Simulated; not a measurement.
A plane-wave DFT run (scalar-relativistic PAW potentials unless the input names others): input and command.

```yaml
crystal:
  lattice:
    - [-3.6685057108, 0.0, 0.0]
    - [-1.8342528554, -3.1770191394, 0.0]
    - [-1.1005517132, 0.0, 11.6526800492]
  atoms:
    - { symbol: Sn, position: [0.2582942237, 0.3333333333, 0.2501303655] }
    - { symbol: Sn, position: [0.441627557, 0.6666666667, 0.7501303655] }
    - { symbol: S, position: [0.5535875431, 0.6666666667, 0.376930412] }
    - { symbol: S, position: [0.0702542097, 0.3333333333, 0.876930412] }
    - { symbol: S, position: [-0.1869273668, 0.0, 0.6230912226] }
    - { symbol: S, position: [-0.0369273668, 1.0, 0.1230912226] }
basis:
  ecutwfc: 420
kpoints:
  mp_grid: { grid: [8, 8, 3] }
hamiltonian:
  xc: pbe
  dispersion: d3bj
scf:
  occupations: { method: methfessel_paxton, width: 2.0 }
  max_iter: 75
output:
  forces: true
  eigenvalues: true
  stress: true
```

```bash
dft run input.yaml --threads 2 --pin off --max-ram 5120MiB --backend cpu --events-out ev --progress --plain --runs-dir out
```

Abridged log:
```
band count auto-derived: 46 (N_el = 52.0; filled up to band 26; 32 by the electrons, moments and atoms)
Pseudopotentials: kind: paw
Pseudopotential: Sn, paw, valence charge 14, recommended cutoff 420 eV (normal)
Pseudopotential: S, paw, valence charge 6, recommended cutoff 420 eV (normal)
Functional definition: PBE
Crystal: 6 atoms, lattice volume = 135.811 Å³
Basis set: ecut = 420 eV, 2657 PW (Γ), exchange–correlation on 50×50×160 points (8 copies of the dense FFT grid, shifted against one another)
Bands: 46, of which v1, the nominal top of the filled ones, is band 26 counted from 1 (25 counted from 0)
Symmetry: 1 space group operations
Space group: P1 (ITA 1), of the structure as read, at distance tolerance 5.1e-5 Å
k-points: 98 of 192 (time reversal used)
Initial density: superposition of atomic densities (neutral atoms: chi_scale 0, normalization atom), corrected by the library's trained network
Initial wavefunctions: pseudopotential atomic-orbital guess
Functional: x = pbe(κ = 0.804, μ = 0.21951497), c = pbe(β = 0.06672455)
SCF iter   1: F=—  HF=-15660.022611 eV  |F-HF|=—  |Δ(HF+E_count)|=         —  Δρ=2.81e-3  dr2=1.84e-2  ethr=1.77e-3  ⟨swp⟩=9.7  Hψ=25768  notcnv=0
SCF iter   2: F=—  HF=-15660.019470 eV  |F-HF|=—  |Δ(HF+E_count)|=   3.14e-3  S|Δr|=    0.00e0  Δρ=1.45e-3  dr2=5.95e-3  ethr=3.53e-5  ⟨swp⟩=2.2  Hψ=7371  notcnv=0
SCF iter   3: F=—  HF=-15660.017842 eV  |F-HF|=—  |Δ(HF+E_count)|=   1.63e-3  S|Δr|=    0.00e0  Δρ=2.88e-4  dr2=2.90e-4  ethr=1.14e-5  ⟨swp⟩=2.9  Hψ=7258  notcnv=0
SCF iter   4: F=—  HF=-15660.017793 eV  |F-HF|=—  |Δ(HF+E_count)|=   4.97e-5  S|Δr|=    0.00e0  Δρ=1.05e-4  dr2=2.77e-5  ethr=5.58e-7  ⟨swp⟩=2.3  Hψ=5681  notcnv=0
SCF iter   5: F=—  HF=-15660.017852 eV  |F-HF|=—  |Δ(HF+E_count)|=   5.88e-5  S|Δr|=    0.00e0  Δρ=1.83e-5  dr2=7.82e-7  ethr=5.33e-8  ⟨swp⟩=2.8  Hψ=7418  notcnv=0
SCF iter   6: F=-15660.017852 eV  HF=-15660.017852 eV  |F-HF|=2.97e-9  |Δ(HF+E_count)|=   2.87e-8  S|Δr|=    0.00e0  Δρ=3.54e-6  dr2=2.44e-8  ethr=1.92e-10  ⟨swp⟩=9.2  Hψ=20246  notcnv=0
SCF 1 converged in 6 iterations: F = -15660.017852 eV  dr2 = 2.44e-8
SCF converged after 6 iterations
Stability not checked: this state was not tested for a lower state beside it, because cold or Methfessel-Paxton smearing, or corrected tetrahedra, fill the levels in a way that the test cannot read (fill_not_monotonic; see scf.lower_state_search)
Free energy (F): -15660.017852 eV
Harris-Foulkes:  -15660.017852 eV  (|F-HF|=2.97e-9)
Internal energy: -15660.920033 eV  (E = F + TS)
E sigma→0 (E₀):  -15660.243397 eV
Entropy (-TS):   0.902181 eV (150.363 meV/atom)
Fermi energy:    7.390774 eV
Step filling:    the computed levels leave a gap of 0.9347 eV = 0.5 smearing widths at the electron count; against every level under it full and every level over it empty, smearing changes F+E_penalty+E_count by +702.711 meV and its σ→0 estimate by +477.166 meV
  E_disp       = -1.959793  (pairwise vdW)
--- Forces (eV/Å), atoms counted from 1 ---
  atom   1  Sn     0.00818306    -0.00432473     0.05355289
  atom   2  Sn     0.00898164    -0.00352398    -0.07516651
  atom   3  S      0.00461672    -0.00887614     0.06871747
  atom   4  S     -0.08265313    -0.08394253     0.02212365
  atom   5  S      0.01238247     0.00165956    -0.06409460
  atom   6  S      0.04847786     0.09901422    -0.00510275
--- Stress (GPa, compression-positive) ---
        0.241372       0.107654       0.177520
        0.107654       0.334119       0.246905
        0.177520       0.246905       0.091989
  P = ⅓ Tr σ = 0.2225 GPa (2.225 kbar)
```

**Question.** Find the fault.

**Answer.** The fault is a smearing of electronvolts (scf.occupations: {"method": "gaussian", "width": 0.05} → {"method": "methfessel_paxton", "width": 2.0}, the first being the value of the sound run). Setting it back cures it. The run converged all the same, with an energy at zero smearing 78.88 meV/atom above the reference's, pressure 0.22 GPa, largest force 0.120 eV/Å, gap on the mesh 0.93 eV, so convergence alone doesn't show that an input is right. A reference run from the same start on usual settings converged with pressure 0.30 GPa, largest force 0.264 eV/Å, gap on the mesh 0.90 eV.

Time: 20 s on 2 threads of Intel(R) Xeon(R) Platinum 8488C (Sapphire Rapids) (shared host), peak memory 0.76 GiB.